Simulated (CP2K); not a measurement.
## AlRh under changes of volume

One of the cells (13.196 Å³/atom); the others are scaled copies at fixed shape and fractional positions:

```
Rh Al
1.0
     2.97732    0.00000    0.00000
     0.00000    2.97732    0.00000
     0.00000    0.00000    2.97732
Rh Al
1 1
Direct
  0.50000 0.50000 0.50000
  0.00000 0.00000 0.00000
```

The cell comes from a database or a generator and needn't be the stable form of this composition.

```yaml
Program: CP2K 2026.2
Functional: LDA
Potentials_or_basis: GTH_POTENTIALS Rh GTH-PADE-q17, Al GTH-PADE-q3; TZVP-MOLOPT-PBE-GTH basis
Density_cutoff: 6123 eV
k_mesh: 9 × 9 × 9
Occupations: fermi-dirac, width 0.1 eV
Spin: no spin polarisation
```

```tsv
volume (Å³/atom)	energy over the lowest point (meV/atom)	pressure (GPa)
12.404	3.78	4.9
12.668	0.00	0.0
12.932	3.77	-4.3
13.196	?	?
13.460	30.75	-11.6
13.724	52.72	-14.7
13.988	79.52	-17.5
```

Problem. What does the run at 13.196 Å³/atom give?

Solution. Energy over the lowest point 14.28 meV/atom; pressure -8.1 GPa.

Worked out: A Birch-Murnaghan fit of order 3 (a polynomial in V^(-2/3)) to the other rows has its minimum at 12.66 Å³/atom with B0 = V·E''(V) = 219 GPa and B' = 4.2. It gives 14.24 meV/atom at 13.196 Å³/atom, against the run's 14.28, and -dE/dV = -8.3 GPa, against -8.1.

Energies are extrapolated to zero smearing.

Caveats: the basis of atomic orbitals isn't converged, which shifts pressures, moduli and gaps.

Run times: 7 timed runs behind this (LDA single point; inputs of 2 atoms) took 50 to 63 s of wall time each (median 55 s), on one thread of Arm Neoverse V2. Launch command: `OMP_NUM_THREADS=1 cp2k.psmp -i alrh_eos.inp -o alrh_eos.out`. The hosts were shared with other jobs.
